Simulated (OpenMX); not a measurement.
NbRu:

```xyz
2
Lattice="3.0000 0.0000 0.0000 0.0000 3.0000 0.0000 0.0000 0.0000 3.3800" Properties=species:S:1:pos:R:3 pbc="T T T"
Ru    1.5000    1.5000    1.6900
Nb    0.0000    0.0000    0.0000
```

- Program: OpenMX 3.8.5
- Task: single point
- Functional: PBE
- Potentials or basis: OpenMX 2013 PBE set, Ru7.0-s3p2d2, Nb7.0-s3p2d2, grid cutoff 400 Ry
- k mesh: 9 × 9 × 9
- Occupations: fermi-dirac, width 0.05 eV
- Spin: no spin polarisation

On this cell: pressure 19.1 GPa; largest force under 0.003 eV/Å; band gap on the k mesh none (metal or under the smearing width).

The same run follows on a disturbed copy (atoms moved at random, drawn with an rms of 0.05 Å):

```
Ru Nb
1.0
     3.00000    0.00000    0.00000
     0.00000    3.00000    0.00000
     0.00000    0.00000    3.38000
Ru Nb
1 1
Direct
  0.49761 0.51163 0.51026
  0.98821 0.99685 0.99057
```

**Question.** What does the disturbed cell give?

**Answer.** The energy (extrapolated to zero smearing) moves by +12.8 meV/atom; pressure 19.8 GPa; largest force 0.551 eV/Å; band gap on the k mesh none (metal or under the smearing width).

Forces on the atoms (eV/Å):
```
Ru  -0.174 -0.273 -0.440
Nb   0.177  0.275  0.444
```

Caveats: the basis of atomic orbitals isn't converged, which shifts pressures, moduli and gaps; so large a pressure means that the cell lies far from this level's equilibrium, or that cutoff or potentials fall short (some runs).

Timing: two timed runs behind this (PBE single point; inputs of 2 atoms) took 2.1 min of wall time each, on one thread of Arm Neoverse V1. Launch command: `openmx NbRu.dat -nt 1 > NbRu.std`. The hosts were shared with other jobs.
